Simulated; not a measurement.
## Several inputs for Na₂CO₃

Cell: a structure deposited in the COD whose atoms were relaxed with PBE, the cell held.

Space group C2/m (No. 12); a = 8.9050, b = 5.2370, c = 6.0450 Å, β = 101.32°.

```
site  Wyckoff  site symmetry       x       y       z
 Na1       2a            2/m  0.0000  0.0000  0.0000
 Na2       2c            2/m  0.0000  0.0000  0.5000
 Na3       4i              m  0.6702  0.0000  0.7456
   C       4i              m  0.6650  0.0000  0.2494
  O7       8j              1  0.6018  0.7865  0.2886
 O11       4i              m  0.7909  0.0000  0.1724
```

One atom of each set is listed; the run and its k-mesh use a cell of 12 atoms with edges of 5.17, 5.17, 6.04 Å.

Reference run. The numbers come from a DFT calculation (PBE, plane waves and PAW, scalar-relativistic, 420 eV cutoff, Γ-centred 5×5×4 k-points, Fermi–Dirac smearing 0.02 eV).

It gives V_zz (10²¹ V/m²) O11 -12.14 (η 0.95), C 2.65 (η 0.00), Na3 0.92 (η 0.16), among others. Each of these runs changes the input as listed (caps on SCF iterations aside):

A. scf.occupations.method: fermi_dirac → cold; scf.occupations.width: 0.02 → 0.15; hamiltonian.xc: pbe → r2scan
B. crystal.symmetry: not typed → {detect: false}

(1) Which of these changes matter for the gradients?

## Answers

(1) 

```tsv
run	O11 V_zz (η)	C V_zz (η)	Na3 V_zz (η)	largest change of a gradient tensor, all atoms	note
A	-12.52 (0.96)	3.14 (0.00)	0.95 (0.18)	0.49	converged; another functional; cutoff taken 500 eV
B	-12.14 (0.95)	2.65 (0.00)	0.92 (0.16)	0.00	converged
```

Run A moves them most, on C (V_zz from 2.65 to 3.14).

In run A the shift comes from hamiltonian.xc: the other keys steer the path to self-consistency or leave the density as it is (the gap is far wider than the smearing).

On the reference run: The database entry as given showed forces above 3 eV/Å or a pressure above 30 GPa, though relaxing it moves no atom far.

Timing: 3 timed runs behind this (inputs of 12 atoms) took 33 to 66 s of wall time each, on one thread of Arm Neoverse V2. Launch command: `dft run input.yaml --threads 1 --pin off --max-ram 2560MiB --backend cpu --events-out ev --progress --plain --runs-dir out`. The hosts were shared, and the program was a development build.
